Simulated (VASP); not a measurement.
# LiAg: single point with PBEsol

The system is LiAg.

```
CELL_PARAMETERS angstrom
3.25032 0.00000 0.00000
0.00000 3.25032 0.00000
0.00000 0.00000 3.25032
ATOMIC_POSITIONS crystal
Li 0.00000 0.00000 0.00000
Ag 0.50000 0.50000 0.50000
```

```json
{
  "Program": "VASP 6.6.1",
  "Task": "single point",
  "Functional": "PBEsol",
  "Potentials or basis": "VASP PAW PBE potentials, release 64 (Li_sv, Ag)",
  "Cutoff": "520 eV",
  "k mesh": "7 × 7 × 7",
  "Occupations": "gaussian, width 0.05 eV",
  "Spin": "no spin polarisation"
}
```

```json
{
  "Band gap on the k mesh": "none (metal or under the smearing width)"
}
```

Levels at points of the mesh, in eV from the Fermi level:
| k point | band 4 | band 5 | band 6 | band 7 | band 8 | band 9 | band 10 | band 11 |
| --- | --- | --- | --- | --- | --- | --- | --- | --- |
| (0.00, 0.00, 0.00) | -5.15 | -3.95 | -3.95 | -3.95 | 6.45 | 6.45 | 6.45 | 10.90 |

It used 3.7 s of CPU time on 1 thread of Intel(R) Xeon(R) Platinum 8559C (Emerald Rapids) (shared host), which was overloaded at the time.
